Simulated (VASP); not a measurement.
Crystal: YC2.

```xyz
3
Lattice="-1.8385 1.8385 3.0941 1.8385 -1.8385 3.0941 1.8385 1.8385 -3.0941" Properties=species:S:1:pos:R:3 pbc="T T T"
Y     0.0000    0.0000    0.0000
C     0.0000    0.0000    3.7432
C     0.0000    0.0000    2.4450
```

Base run:

| Item | Value |
| --- | --- |
| Program | VASP 6.6.1 |
| Functional | r2SCAN |
| Potentials or basis | VASP PAW PBE potentials, release 64 (Y_sv, C) |
| Cutoff | 520 eV |
| k mesh | 10 × 10 × 10 |
| Occupations | fermi-dirac, width 0.05 eV |
| Spin | no spin polarisation |
| Hubbard terms | Y d U = 4 eV |

Its results: band gap on the k mesh none (metal or under the smearing width); pressure 7.1 GPa; largest force 0.175 eV/Å.

**Question.** The run is repeated on the same cell with these changes: hubbard terms from Y d U = 4 eV to Y d U = 8 eV. What comes out?

**Answer.** Band gap on the k mesh none (metal or under the smearing width); pressure 14.4 GPa; largest force 0.271 eV/Å.

Caveats: the PAW data sets were made with another functional, which shifts forces and pressure a little; U without spin polarisation on a metal has little footing; the U is typed as a test and isn't derived for this compound.

Run times: of two timed runs behind this (r2SCAN+U single point; inputs of 3 atoms), the shorter needed 4.5 min of wall time and the longer 4.6 min, on one MPI rank of AMD EPYC 9R45 (Zen 5). Launch command: `mpirun -np 1 vasp_std > vasp.out`. The hosts were shared with other jobs, which can slow a run.
